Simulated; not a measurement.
## Is this FeSe$_{2}$ result the lowest state?

We look at FeSe$_{2}$: a measured crystal structure (space group Pnnm), with 6 atoms per cell. Source: COD entry 9012551, which need not be the ambient phase.

Theory: DFT, PBE+U, PAW, plane waves, scalar-relativistic.

```yaml
crystal:
  lattice:
    - [4.8002, 0.0, 0.0]
    - [0.0, 5.7823, 0.0]
    - [0.0, 0.0, 3.5834]
  atoms:
    - { symbol: Fe, position: [0.0, 0.0, 0.0] }
    - { symbol: Fe, position: [0.5, 0.5, 0.5] }
    - { symbol: Se, position: [0.2127, 0.3701, 0.0] }
    - { symbol: Se, position: [0.7873, 0.6299, 0.0] }
    - { symbol: Se, position: [0.7127, 0.1299, 0.5] }
    - { symbol: Se, position: [0.2873, 0.8701, 0.5] }
hamiltonian:
  xc: pbe
  pseudopotentials: { kind: paw }
  hubbard: { sites: [{ species: Fe, l: d, u_eff: 2.4 }] }
basis:
  ecutwfc: 420
kpoints:
  mp_grid: { grid: [5, 4, 6] }
scf:
  occupations: { method: gaussian, width: 0.05 }
  lower_state_search: "off"
output:
  forces: true
  stress: true
magnetization:
  spin_polarized: true
```

Launched as:
```sh
dft run input.yaml --threads 2 --pin off --max-ram 5120MiB --backend cpu --events-out ev --progress --plain --runs-dir out
```

It took 32 s on 2 threads of Arm Neoverse V2, on a shared host, peak memory 0.67 GiB.

The end of the output:

```
SCF converged after 22 iterations
Magnetization: 3.9805 μB (49.9903 up, 46.0097 down)
Absolute magnetization: 4.7470 μB (∫|ρ↑−ρ↓|, with the PAW one-centre terms)
Spin contamination: 0.2869 ħ² per cell (⟨S²⟩ above its minimum at these occupations)
Per-site moments (μB) at R_I (Å): [(2.0703, 0.9780), (2.0703, 0.9780), (-0.0585, 0.9780), (-0.0585, 0.9780), (-0.0585, 0.9780), (-0.0585, 0.9780)]
Free energy (F): -30834.910335 eV
Harris-Foulkes:  -30834.910335 eV  (|F-HF|=3.23e-8)
Internal energy: -30834.908168 eV  (E = F + TS)
E sigma→0 (E₀):  -30834.909252 eV
Entropy (-TS):   -0.002167 eV (-0.361 meV/atom)
Fermi energy:    14.248924 eV
--- Forces (eV/Å), atoms counted from 1 ---
  atom   1  Fe    -0.00000000    -0.00000000     0.00000000
  atom   2  Fe     0.00000000     0.00000000     0.00000000
  atom   3  Se    -0.69121286    -0.01235969     0.00000000
  atom   4  Se     0.69121286     0.01235969     0.00000000
  atom   5  Se    -0.69121286     0.01235969     0.00000000
  atom   6  Se     0.69121286    -0.01235969     0.00000000
--- Stress (GPa, compression-positive) ---
       14.916617       0.000000       0.000000
        0.000000      13.751728       0.000000
        0.000000       0.000000      14.363340
  P = ⅓ Tr σ = 14.3439 GPa (143.439 kbar)
```

A static U favours moments and orbital order; the result depends on U and need not be the measured state.

No moments are typed, so the program seeds parallel moments of its own.

Eigenvalues of the Hubbard occupation matrices: Fe1 up 0.78 0.85 0.94 0.94 0.98, down 0.06 0.27 0.34 0.83 0.86; Fe2 up 0.78 0.85 0.94 0.94 0.98, down 0.06 0.27 0.34 0.83 0.86.

Task: Would you trust this as the ground state? If a lower solution is known, describe it.

Result: No. A state 105 meV/atom (0.629 eV per cell) lower exists in this cell: non-magnetic (no spin polarisation), a gap of 0.84 eV on the k-mesh. It was reached from: no spin polarisation. The wrong state matters: the pressure is 1.7 GPa there against 14.3 GPa here, and forces differ by up to 0.52 eV/Å (largest force 0.21 there, 0.69 eV/Å here). Orders that need a larger cell or non-collinear spins weren't tried.
